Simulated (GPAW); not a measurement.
The system is PIr2.

```
CELL_PARAMETERS angstrom
0.00000 2.76750 2.76750
2.76750 0.00000 2.76750
2.76750 2.76750 0.00000
ATOMIC_POSITIONS crystal
Ir 0.75000 0.75000 0.75000
Ir 0.25000 0.25000 0.25000
P 0.00000 0.00000 0.00000
```

Base run:

| Item | Value |
| --- | --- |
| Program | GPAW 26.7.0 |
| Functional | PBEsol |
| Potentials or basis | PAW data sets generated in the run's folder for this functional |
| Cutoff | 450 eV |
| Basis | pw |
| k mesh | 7 × 7 × 7 |
| Occupations | fermi-dirac, width 0.05 eV |
| Spin | no spin polarisation |

Its results: band gap on the k mesh none (metal or under the smearing width); pressure -0.8 GPa.

Q: The run is repeated on the same cell with these changes: functional from PBEsol to LDA; potentials or basis from PAW data sets generated in the run's folder for this functional to the program's PAW data sets (release 1.2.1) made for this functional. What comes out?

A: Band gap on the k mesh none (metal or under the smearing width); pressure -6.1 GPa.

Caveats: the cutoff is short for stress and forces, so pressures can be off by a GPa or more.

Not every run made on this cell is shown here.

Wall times with 3 atoms in the input: PBEsol single point, 8.5 s on one thread of Intel Xeon 6975P-C (Granite Rapids); LDA single point, 11 s on one thread of Intel Xeon Platinum 8259CL (Skylake/Cascade Lake). Each time covers all that its run computed. The hosts were shared with other jobs, which can slow a run.
